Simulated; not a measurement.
LaIrSi3

The computed numbers are results of PBE, scalar-relativistic (no spin polarisation) in a plane-wave PAW code at 420 eV, 10×10×10 k-mesh, Gaussian smearing of 0.05 eV; PAW files: the program's generated set soft_2.

```
CELL_PARAMETERS angstrom
-2.15008 2.15008 4.94474
2.15008 -2.15008 4.94474
2.15008 2.15008 -4.94474
ATOMIC_POSITIONS crystal
La 0.99866 0.99866 0.00000
Si 0.76234 0.26234 0.50000
Si 0.26234 0.76234 0.50000
Si 0.41206 0.41206 0.00000
Ir 0.65409 0.65409 0.00000
```

The chain of runs began from a cell as deposited in COD, expanded in volume.

Question: Which orbitals carry the states at the Fermi level, and how many states are there?

Answer: Within 0.1 eV of it: Si 3p 45 %, Ir 5d 19 %, La 5d 17 % (shares among the projected shells). The density of states at the Fermi level is about 1.6 states/eV per cell, averaged over 0.3 eV.

Density of states (tetrahedra, averaged over 0.3 eV; states/eV per cell of 5 atoms; energy in eV from the Fermi level; projections on Löwdin-orthogonalised atomic orbitals, summed over sites):

```csv
E,total,La 4f,Si 3p,Ir 5d,La 5d,Si 3s
-7.60,1.2,0.0,0.2,0.1,0.1,0.6
-7.30,1.6,0.0,0.3,0.2,0.1,0.8
-7.00,1.9,0.0,0.3,0.4,0.2,0.9
-6.70,1.4,0.0,0.2,0.2,0.1,0.7
-6.40,0.9,0.0,0.2,0.2,0.0,0.5
-6.10,0.4,0.0,0.2,0.0,0.0,0.1
-5.80,0.5,0.0,0.3,0.1,0.0,0.0
-5.50,1.0,0.0,0.5,0.3,0.1,0.1
-5.20,2.1,0.0,1.1,0.7,0.1,0.1
-4.90,4.1,0.0,1.9,1.6,0.2,0.1
-4.60,5.5,0.0,2.1,2.6,0.3,0.2
-4.30,3.6,0.0,1.2,1.9,0.2,0.1
-4.00,4.2,0.0,1.5,2.1,0.3,0.1
-3.70,3.1,0.0,0.9,1.8,0.2,0.1
-3.40,1.9,0.0,0.5,1.2,0.1,0.0
-3.10,4.4,0.0,0.9,2.9,0.3,0.2
-2.80,5.8,0.0,1.5,3.0,0.6,0.3
-2.50,3.2,0.0,1.1,1.3,0.4,0.2
-2.20,4.2,0.0,1.7,1.6,0.5,0.1
-1.90,3.0,0.1,1.2,0.9,0.4,0.1
-1.60,3.1,0.1,1.2,1.0,0.6,0.1
-1.30,3.1,0.1,1.3,0.7,0.7,0.2
-1.00,2.2,0.1,0.9,0.5,0.5,0.2
-0.70,1.8,0.1,0.7,0.4,0.3,0.2
-0.40,1.5,0.1,0.6,0.3,0.2,0.1
-0.10,1.6,0.1,0.7,0.3,0.2,0.1
0.20,1.7,0.2,0.7,0.3,0.3,0.1
0.50,1.7,0.2,0.6,0.2,0.4,0.1
0.80,1.9,0.3,0.6,0.2,0.5,0.1
1.10,1.9,0.4,0.5,0.1,0.5,0.1
1.40,2.3,0.6,0.5,0.2,0.6,0.2
1.70,3.5,1.3,0.5,0.3,1.0,0.2
2.00,9.1,5.7,0.8,0.5,1.4,0.2
2.30,21.3,18.2,0.7,0.5,1.1,0.2
2.60,12.9,10.6,0.6,0.3,0.8,0.4
2.90,7.0,3.5,1.0,0.3,1.3,0.5
3.20,5.7,1.6,1.1,0.3,1.6,0.5
3.50,4.7,0.9,1.2,0.3,1.5,0.4
3.80,5.0,0.6,1.3,0.3,1.6,0.6
4.10,3.9,0.4,1.1,0.2,1.2,0.5
4.40,4.0,0.3,1.1,0.2,1.3,0.4
4.70,3.5,0.2,1.0,0.2,1.1,0.3
5.00,2.9,0.1,1.0,0.1,0.9,0.2
5.30,3.0,0.1,1.1,0.1,0.7,0.3
5.60,3.3,0.1,1.3,0.1,0.7,0.2
```

Scalar-relativistic only: spin–orbit splittings of the heavy atoms' levels are missing.

Cost: a run of the PBE single point behind this (5 atoms in its input) needed 28 s (wall time) on 4 threads of Intel Xeon 6975P-C (Granite Rapids), with a peak memory of 0.94 GiB. Command: `dft run input.yaml --threads 4 --pin off --max-ram 8192MiB --backend cpu --events-out ev --progress --plain --runs-dir out`. The host was shared with other jobs. The program was a development build.
